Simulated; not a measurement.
The system is Y2C.

```
Y C
1.0
     1.81242    1.04640    5.98800
    -1.81242    1.04640    5.98800
     0.00000   -2.09280    5.98800
Y C
2 1
Direct
  0.74207 0.74207 0.74207
  0.25793 0.25793 0.25793
  0.00000 0.00000 0.00000
```

Base run:

```yaml
Program: an electronic-structure code
Functional: HSE06 form with a typed share of exact exchange
Potentials_or_basis: built-in PAW
Cutoff: "420 eV (not typed: the program's choice for these potentials)"
k_mesh: 5 × 5 × 5
Occupations: fermi-dirac, width 0.05 eV
Spin: no spin polarisation
```

Its results: band gap on the k mesh 0.76 eV, indirect (least direct gap 1.10 eV); pressure -0.1 GPa; largest force 0.450 eV/Å.

**Question.** After a change of settings the same cell gave: band gap on the k mesh none (metal or under the smearing width); pressure -0.3 GPa; largest force 0.377 eV/Å. Which change was it?
A. share of exact exchange from 0.5 to 0.3
B. share of exact exchange from 0.5 to 0.05
C. share of exact exchange from 0.5 to 0.4

**Answer.** B.

Caveats: some runs use coarse meshes; the PAW data sets come from PBE, with cores solved anew for the run's functional, which leaves a small shift of forces and pressure; the thresholds are loose for stress; odd divisions of the mesh miss points on the zone boundary, where band edges often lie, so the gap on the mesh can be too wide (some runs).

Cost: 10 timed runs behind this (inputs of 3 atoms) took 47 to 75 s of wall time each (median 65 s), on 2 threads of Intel Xeon at 2.7 GHz. Launch command: `dft run input.yaml --threads 2 --pin off --max-ram 5632MiB --backend cpu --events-out ev --progress --plain --runs-dir out`. The hosts were shared, and the program was a development build.
